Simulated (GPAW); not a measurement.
Crystal: TiAs.

```
As Ti
1.0
     3.68019    0.00000    0.00000
    -1.84009    3.18714    0.00000
     0.00000    0.00000    6.02367
As Ti
2 2
Cartesian
  0.0000 2.1248 1.5059
  1.8401 1.0624 4.5178
  0.0000 0.0000 0.0000
  0.0000 0.0000 3.0118
```

The cell is a database's computed one.

- Program: GPAW 26.7.0
- Task: single point
- Functional: PBEsol
- Potentials or basis: PAW data sets generated in the run's folder for this functional
- Cutoff: 600 eV
- Basis: pw
- k mesh: 8 × 8 × 5
- Occupations: fermi-dirac, width 0.05 eV
- Spin: no spin polarisation

On this cell: pressure -3.4 GPa; largest force under 0.003 eV/Å; band gap on the k mesh none (metal or under the smearing width).

The same run follows on a disturbed copy (atoms moved at random, drawn with an rms of 0.05 Å):

```
As Ti
1.0
     3.68019    0.00000    0.00000
    -1.84009    3.18714    0.00000
     0.00000    0.00000    6.02367
As Ti
2 2
Direct
  0.34565 0.66954 0.24646
  0.68048 0.34792 0.75320
  0.99126 0.99308 0.99752
  0.00378 0.00674 0.48263
```

Problem. What does the disturbed cell give?

Solution. The energy (extrapolated to zero smearing) moves by +20.2 meV/atom; pressure -2.8 GPa; largest force 0.966 eV/Å; band gap on the k mesh none (metal or under the smearing width).

Forces in eV/Å, atoms in the order of the input:
```
As  -0.431 -0.051 -0.180
As  -0.188 -0.394 -0.636
Ti   0.410  0.467 -0.128
Ti   0.209 -0.022  0.943
```

Stress tensor (GPa, compression positive):
```
-3.87  0.48  0.05
 0.48 -2.79  0.15
 0.05  0.15 -1.79
```

Cost: of two timed runs behind this (PBEsol single point; inputs of 4 atoms), the shorter took 33 s of wall time and the longer 2.1 min, on one thread of AMD EPYC 9R45 (Zen 5). The hosts were shared with other jobs, which can slow a run.
